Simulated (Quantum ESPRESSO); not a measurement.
Input of a Quantum ESPRESSO 7.5 run:

The input pw.in:

```
&CONTROL
  calculation = 'scf'
  prefix = 'pwscf'
  outdir = './tmp'
  pseudo_dir = './pseudo'
  tprnfor = .true.
  tstress = .true.
  disk_io = 'nowf'
/
&SYSTEM
  ibrav = 0
  nat = 2
  ntyp = 2
  ecutwfc = 55
  ecutrho = 440
  nbnd = 18
  occupations = 'smearing'
  smearing = 'fd'
  degauss = 0.00367493
  nspin = 2
  starting_magnetization(1) = 0.3214
  starting_magnetization(2) = 0
/
&ELECTRONS
  conv_thr = 4d-10
  electron_maxstep = 120
  mixing_beta = 0.3
/
ATOMIC_SPECIES
Nd   144.2420 Nd.paw.z_14.atompaw.wentzcovitch.v1.2.upf
Al    26.9815 Al.pbe-n-kjpaw_psl.1.0.0.UPF
CELL_PARAMETERS angstrom
   3.7300000000    0.0000000000    0.0000000000
   0.0000000000    3.7300000000    0.0000000000
   0.0000000000    0.0000000000    3.7300000000
ATOMIC_POSITIONS crystal
Nd     0.5000000000    0.5000000000    0.5000000000
Al     0.0000000000    0.0000000000    0.0000000000
K_POINTS automatic
7 7 7 0 0 0
```

Potentials or basis: SSSP 1.3 efficiency PBE.

Command:

```sh
$ OMP_NUM_THREADS=1 pw.x -in pw.in > pw.out
```

Problem. Estimate the pressure.

Solution. -0.4 GPa.

Problem. Predict the net moment.

Solution. 3.76 μB per cell.

Caveat: the magnetic or orbital state may not be the lowest. The state reached can hang on the start; a lower one may exist.

Cost: the PBE single point behind this (2 atoms in its input) took 4.4 min of wall time on one thread of Arm Neoverse N1. The host was shared with other jobs, which can slow a run.
